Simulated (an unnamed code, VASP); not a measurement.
# AlAs in VASP and in the unnamed code

```
CELL_PARAMETERS angstrom
3.97553 0.00000 0.00000
-1.98777 3.44291 0.00000
0.00000 0.00000 6.53366
ATOMIC_POSITIONS crystal
As 0.66667 0.33333 0.87532
As 0.33333 0.66667 0.37532
Al 0.66667 0.33333 0.50068
Al 0.33333 0.66667 0.00068
```

Change from the starting cell: volume scaled by 0.98.

Alike in both runs: task single point; functional PBE; k mesh 8 × 8 × 4; occupations fermi-dirac, width 0.05 eV; no spin polarisation.

|  | VASP | unnamed code |
| --- | --- | --- |
| version | VASP 6.6.1 | unnamed code |
| potentials or method | VASP PAW PBE potentials, release 64 (As, Al) | unnamed-code PAW |
| plane-wave cutoff (eV) | 520 | 420 |
| valence electrons in the cell | 16 | 36 |

|  | VASP | unnamed code | unnamed code less VASP |
| --- | --- | --- | --- |
| gap on the k mesh at the Fermi level (eV) | 1.73 | 1.74 | +0.012 |
| least direct gap on the mesh (eV) | 1.85 | 1.85 | +0.007 |
| pressure (GPa) | 3.9 | 3.7 | -0.20 |
| rms of the force components (eV/Å) | 0.009 | 0.008 | -0.0005 |

Atom by atom the forces differ by 0.001 eV/Å (rms over components). The two sets of potentials don't hold the same shells in valence.

A k mesh can miss the band edges.

Run times:

- unnamed code: 3.9 s of wall time on 2 threads of an Intel Xeon at 2.7 GHz, started by `dft run input.yaml --threads 2 --pin off --max-ram 5120MiB --backend cpu --events-out ev --progress --plain --runs-dir out`.

Each run was timed once on a shared host, so it is rough. A time includes anything else that the run computed. The unnamed code was a development build.
